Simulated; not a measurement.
BN:

```
N B
1.0
     2.49824    0.00000    0.00000
    -1.24912    2.16354    0.00000
     0.00000    0.00000    6.63570
N B
2 2
Direct
  0.66667 0.33333 0.25000
  0.33333 0.66667 0.75000
  0.66667 0.33333 0.75000
  0.33333 0.66667 0.25000
```

- Program: an electronic-structure code
- Task: relaxation of cell and atoms
- Functional: HSE03
- Potentials or basis: built-in PAW
- Cutoff: 420 eV (not typed: the program's choice for these potentials)
- k mesh: 6 × 6 × 2
- Occupations: fermi-dirac, width 0.05 eV
- Spin: no spin polarisation

At the start: volume 8.97 Å³/atom.

How do energy, volume and symmetry change on relaxing?

It ends after 22 steps and the volume is 10.73 Å³/atom (+19.7 %); space group P6_3/mmc (No. 194, to 0.05 Å).

Step by step:
```
step  energy change (eV)  largest force (eV/Å)  volume (Å³)
   1              0.0000                0.0000        35.87
   2             -0.0112                0.0000        37.57
   3             -0.0107                0.0000        38.06
   4             -0.0106                0.0000        38.07
   5             -0.0248                0.0000        38.07
   6             -0.0261                0.0000        39.06
   7             -0.0252                0.0000        39.60
   8             -0.0318                0.0000        39.60
   9             -0.0311                0.0000        40.35
  10             -0.0297                0.0000        40.82
  11             -0.0350                0.0000        40.82
  12             -0.0336                0.0000        41.49
  13             -0.0329                0.0000        41.73
  14             -0.0359                0.0000        41.73
  15             -0.0350                0.0000        42.09
  16             -0.0346                0.0000        42.24
  17             -0.0363                0.0000        42.24
  18             -0.0353                0.0000        42.61
  19             -0.0369                0.0000        42.61
  20             -0.0365                0.0000        42.76
  21             -0.0360                0.0000        42.94
  22             -0.0370                0.0000        42.94
```

Final structure:
```xyz
4
Lattice="2.4958 0.0000 0.0000 -1.2479 2.1614 0.0000 0.0000 0.0000 7.9596" Properties=species:S:1:pos:R:3 pbc="T T T"
N     1.2479    0.7205    1.9899
N     0.0000    1.4409    5.9697
B     1.2479    0.7205    5.9697
B     0.0000    1.4409    1.9899
```

Caveat: the k mesh is coarse (spacing up to 0.48 Å⁻¹), so the values aren't converged, least of all with exact exchange; the volume moved by over 15 %; the plane-wave basis is chosen anew once the cell has moved, so the energies of steps on either side of that aren't comparable; the pressure holds a Pulay correction of +0.4 GPa for the finite cutoff; the volume moved by +20 % from the deposited cell, more than functionals usually miss; the PAW data sets come from PBE, with cores solved anew for the run's functional, which leaves a small shift of forces and pressure.

The HSE03 cell relaxation behind this (4 atoms in its input) needed 1.9 min of wall time on 2 threads of Arm Neoverse V1, with a peak memory of 0.64 GiB. Launch command: `dft run input.yaml --threads 2 --pin off --max-ram 5632MiB --backend cpu --events-out ev --progress --plain --runs-dir out`. The host was shared, and the program was a development build.
